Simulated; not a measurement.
# ZnNi: how the free axis answers a strain

ZnNi, P4/mmm, a = 2.669 Å, c = 3.221 Å. The structure is a COD entry; whether it is the stable form wasn't checked. The program: PBEsol, PAW, 420 eV, Γ-centred 20×20×16 mesh on 2 atoms, Gaussian smearing 0.10 eV; no spin polarisation. Series: biaxial strain in the a-b plane, c and atoms relaxed; x is the strain in per cent. y is the change of c in per cent of 3.221 Å.

```
x (%) y (%)
 -3.0      ?
 -2.0   3.14
 -1.0   1.58
  0.0   0.00
  1.0  -1.52
  2.0  -3.13
  3.0  -4.82
```

Q: Fit y = c1 x + c2 x² to the other rows, say what c1 measures, and predict the missing y.

A: Least squares on the rows shown. y = −1.575 x − 0.006607 x². With no stress along c, c1 = −2C13/C33 = -1.575. At −2 the volume would not change at all; a value this near to it means that the crystal resists a change of volume much more than one of shape. At x = -3.0 the fit asked for gives 4.67 %. The run gave 4.76 %, so the fit is 0.09 % too low, 0.94 % of the span of the series, against an rms of 0.04 % on the fitted rows. The row lies outside the fitted range. With a term in x³ added, a fit to the same known rows predicts 4.86 %, which misses by about as much or more on the other side: the known rows don't fix the higher terms.

Cost: 7 runs of about 7.3 core-minutes in all, on Arm Neoverse V2 (shared hosts).